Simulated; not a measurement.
2 trial structures of CdIn2Se4

2 cells of CdIn2Se4 were relaxed with r2SCAN in a PAW code. (Simulation; spin polarisation is off.)

- database I-4 (7 atoms): the symmetry is I-4 (No. 82, tetragonal); a = 5.941 Å, c = 11.659 Å in the conventional setting, 29.40 Å³ an atom. Cd is surrounded by 4 Se at 2.67 Å; In is surrounded by 4 Se at 2.61 Å; Se is surrounded by 2 In at 2.61 Å and 1 Cd at 2.67 Å.
- database P-42m (7 atoms): it is tetragonal, P-42m (No. 111); conventional cell a = 5.835 Å, c = 6.030 Å, 29.33 Å³ an atom. Around Cd lie 4 Se at 2.66 Å; around In lie 4 Se at 2.61 Å; around Se lie 2 In at 2.61 Å and 1 Cd at 2.66 Å.

Energies are counted from the lowest cell, each relaxed with the functional named (k spacing about 0.3 1/Å); gaps are on the r2SCAN cells (d direct, i indirect).
```
               structure  space group  volume (Å³/atom)  E, r2SCAN (meV/atom)  E, PBE (meV/atom)            gap, PBE (eV)         gap, r2SCAN (eV)  gap, HSE06 (eV)  gap, PBE0 (eV)
  database I-4 (7 atoms)          I-4             29.40                     0                  0               1.03 d (Γ)               1.46 d (Γ)       1.87 d (Γ)      2.48 d (Γ)
database P-42m (7 atoms)        P-42m             29.33                     4                  5  0.94 i (M–Γ (0.70) → Γ)  1.35 i (M–Γ (0.74) → Γ)       1.78 d (Γ)      2.39 d (Γ)
```

Among these cells the lowest with r2SCAN is database I-4 (7 atoms), 4 meV an atom below the next, database P-42m (7 atoms). Other structures, not computed here, could lie lower. PBE agrees on the lowest cell.

Against database I-4 (7 atoms) (HSE06 gap 1.87 eV): database P-42m (7 atoms) -0.09 eV at -0.2 % volume.

Spin-orbit coupling is left out, which matters wherever the heavy atoms make up the band edges.

Where an edge lies off the special points, it is a point of the mesh or the k point where a search put PBE's edge or least direct gap, reused for the other functionals, whose own edges may lie a little apart.

The meshes of the hybrids are coarse, so their gaps aren't converged to the digits shown.

Cost: 12 timed runs behind this (inputs of 7 atoms) took 16 s to 5.4 min of wall time each (median 86 s), on 2 to 4 threads of AMD EPYC 7R13 (Zen 3) or Arm Neoverse V1, plus one NVIDIA H100 GPU for 2 of the runs. For example: r2SCAN single point (2 runs), 16 to 35 s each on 2 to 4 threads; PBE relaxation (2 runs), 26 to 96 s each on 2 to 4 threads; r2SCAN relaxation (2 runs), 76 s to 2.7 min each on 2 to 4 threads; HSE06 single point (2 runs), 3.7 to 5.4 min each on 2 to 4 threads, plus one NVIDIA H100 GPU for one of the runs. Each time covers all that its run computed. The hosts were shared, and the program was a development build.
